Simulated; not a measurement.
**VSe₂: a prediction, then the measurements**

Method: DFT r2SCAN, scalar-relativistic, plane waves, PAW.

Cutoff 500 eV; k points 12×12×8 on the computed 3-atom cell (Γ-centred); Gaussian smearing, width 0.10 eV; collinear spin from starting moments 1.38 -0.15 -0.15 μB.

Relaxed structure, symmetry kept:

```yaml
crystal:
  lattice:
    - [3.42184, 0.00000, 0.00000]
    - [-1.71092, 2.96340, 0.00000]
    - [0.00000, 0.00000, 6.36869]
  atoms:
    - { symbol: V, position: [0.00000, 0.00000, 0.00000] }
    - { symbol: Se, position: [0.33333, 0.66667, 0.24038] }
    - { symbol: Se, position: [0.66667, 0.33333, 0.75962] }
```

| Property | Result |
| --- | --- |
| Space group | P-3m1 (No. 164) |
| Volume per atom | 21.53 Å³ |
| Formation energy from the elements' standard states (uncorrected) | -0.839 eV/atom |
| Generalised Kohn–Sham band gap | none (metal) |
| Density of states at the Fermi level | 1.66 states/eV per cell |
| Löwdin character within 0.5 eV of the Fermi level | V 3d 72 %, Se 4p 26 % |
| Bader charges (e) | V (1 in the cell) 1.41, Se (2 in the cell) -0.70 |
| Total moment | 1.08 μB per cell |
| Site moments (μB; atoms counted from 1 over the whole cell) | V (atom 1) 1.26, Se (atom 2) -0.14, Se (atom 3) -0.14 |

The state reached may not be the lowest one. The cell holds one magnetic atom, so it can only be ferromagnetic; an antiferromagnetic order may lie lower. The cell holds layers, and where no dispersion correction was added their binding is poorly described.

Only this magnetic start was tried.

**Experimental background.**

“Signatures of the Kondo effect in VSe2”, 2017, pmc:5591204 reports, for a powder of VSe2 at 300 K: lattice constant a 3.35844 ± 0.00003 Å.

From “Signatures of the Kondo effect in VSe2”, 2017, arxiv:1709.00594, for a powder of VSe2 at 300 K: lattice constant c 6.10141 ± 0.00005 Å.

A measured lattice constant a of VSe2 is 3.35844 Å (300 K; powder; the paper above); the calculated 3.422 Å misses it by +1.9 %. 2 values of this kind are on record (3.356 to 3.35844 Å); this one was drawn at random among those near their median, those with a stated uncertainty first. A measured lattice constant c of VSe2 is 6.10141 Å (300 K; powder; the paper above); the calculated 6.369 Å misses it by +4.4 %. 3 values of this kind are on record (6.101 to 6.104 Å); this one was drawn at random among those near their median, those with a stated uncertainty first. The calculation is for 0 K without zero-point motion. The calculated magnetic order may not be the real one, and cell, gap and energy hang on it, so these differences aren't the functional's alone.

Cost: 1 run of about 4 core-minutes, on Arm Neoverse V1 (shared hosts).